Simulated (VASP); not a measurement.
Write the native input for VASP 6.6.1 that does the following.

```
Task                   : single point
Functional             : PBE
Potentials or basis    : VASP PAW PBE potentials, release 64 (Ti_sv, Ru_pv)
Cutoff                 : 520 eV
k mesh                 : 16 × 16 × 16
Occupations            : gaussian, width 0.15 eV
Spin                   : no spin polarisation
Dipole correction      : no
Further INCAR settings : ALGO = Fast; EDIFF = 1e-06; NBANDS = 20
```

The structure of TiRu lies in POSCAR:

```
TiRu
1.0
    2.9443200000      0.0000000000      0.0000000000
    0.0000000000      3.0670000000      0.0000000000
    0.0000000000      0.0000000000      3.0670000000
Ti Ru
1 1
Direct
    0.5000000000      0.5000000000      0.5000000000
    0.0000000000      0.0000000000      0.0000000000
```

The cell isn't the ideal one: strain -0.0400 x Voigt [1, 0, 0, 0, 0, 0], atoms carried along.

One way to write it, as run:

INCAR

```
SYSTEM = TiRu
PREC = Accurate ; ENCUT = 520
EDIFF = 1E-6 ; ISMEAR = 0
SIGMA = 0.15 ; LREAL = .FALSE.
LASPH = .TRUE. ; NELM = 100
ALGO = Fast ; ISIF = 2
LWAVE = .FALSE. ; LCHARG = .FALSE.
GGA = PE ; NBANDS = 20
```

KPOINTS

```
Automatic mesh
0
G
  16 16 16
  0 0 0
```

Potentials or basis: VASP PAW PBE potentials, release 64 (Ti_sv, Ru_pv).

Command:

```sh
$ cat potpaw_PBE.64/Ti_sv/POTCAR potpaw_PBE.64/Ru_pv/POTCAR > POTCAR
$ mpirun -np 1 vasp_std > vasp.out
```

It gave:

```
Pressure               : 13.2 GPa
Band gap on the k mesh : none (metal or under the smearing width)
```

Wall time 3.1 min on 1 thread of Intel(R) Xeon(R) Platinum 8488C (Sapphire Rapids) (shared host), peak memory 0.32 GiB.
